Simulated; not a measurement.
Method: DFT PBE, scalar-relativistic, plane waves, PAW. Settings: cutoff 420 eV, Γ-centred meshes spaced at most about 0.3 Å⁻¹, and about 0.25 Å⁻¹ or finer for metals (2π included), Gaussian smearing. No spin polarisation.

Each guess is relaxed in cell and atoms at zero pressure, on a coarse mesh first where it starts far from rest and then on a converged one. The steps can't lower the symmetry of the start, but it can rise. Energies are static (0 K, no zero-point motion).

This guess for SiNi (collinear spin from parallel moments) isn't its lowest structure:

```xyz
2
Lattice="2.4668 0.0000 0.0000 0.0000 2.4668 0.0000 0.0000 0.0000 3.9964" Properties=species:S:1:pos:R:3 pbc="T T T"
Si    0.0000    0.0000    0.0000
Ni    1.2334    1.2334    1.9982
```

Question: What does it relax into?

Answer: P4/mmm at 12.2 Å³/atom → P4/mmm (CuAu (L1_0) type) at 11.4 Å³/atom. Conventional cell: a = 2.638 Å, c = 3.273 Å. Si is surrounded by 8 Ni at 2.48 Å and 4 Si at 2.64 Å; around Ni lie 8 Si at 2.48 Å and 4 Ni at 2.64 Å.

```cif
data_structure
_symmetry_space_group_name_H-M 'P4/mmm'
_symmetry_Int_Tables_number 123
_cell_length_a 2.6377
_cell_length_b 2.6377
_cell_length_c 3.2728
_cell_angle_alpha 90.000
_cell_angle_beta 90.000
_cell_angle_gamma 90.000
_cell_volume 22.77
loop_
_atom_site_label
_atom_site_type_symbol
_atom_site_symmetry_multiplicity
_atom_site_Wyckoff_symbol
_atom_site_fract_x
_atom_site_fract_y
_atom_site_fract_z
_atom_site_occupancy
Si1 Si 1 d 0.50000 0.50000 0.50000 1
Ni1 Ni 1 a 0.00000 0.00000 0.00000 1
```

Question: How far does this end lie above the lowest form of SiNi relaxed in the same way, and what is that form?

Answer: It lies 224 meV/atom above the lowest of the 10 forms computed, a structure that the Crystallography Open Database (COD) lists, of the MnP type. Space group Pnma (No. 62), orthorhombic, a = 5.154 Å, b = 3.375 Å, c = 5.620 Å. Si is surrounded by 6 Ni at 2.29–2.41 Å and 2 Si at 2.67 Å; Ni has 6 Si at 2.29–2.41 Å and 4 Ni at 2.67–2.71 Å. That form has 12.2 Å³/atom and no gap on its mesh, nor has the guess's end. Counting Si atoms around Ni (those within 1.25 times the shortest such distance or 1.15 times the sum of covalent radii, 1.27 where that leaves under three), the guess's end has Ni 8 and the lowest form has Ni 6.

A magnetic state wasn't ruled out in cells without spin, among them Pnma, P4/mmm. Some types were kept out of the candidates beforehand, so the set may lack a known form.

The tetragonal guess keeps its layered ordering but contracts along c and widens in the plane, which relieves the short like-atom contacts and draws Si and Ni closer together. It ends up denser than the MnP-type form yet 224 meV/atom above it, so packing efficiency doesn't decide the order here. The likely reason is the directional part of the Si p–Ni d bonding: six Ni neighbours at 2.29–2.41 Å around Si give stronger overlap than eight at 2.48 Å. The Si–Si contacts are well beyond a normal single bond in both structures, so neither owes much to a covalent silicon network.

The MnP-type ground state agrees with the known ambient-pressure structure of NiSi, a metallic silicide. The smaller volume of the tetragonal form means that pressure would narrow its enthalpy gap to the MnP type, though other dense forms could well intervene. Whether the tetragonal end is a true local minimum or a saddle point that would distort once its symmetry is broken remains open.
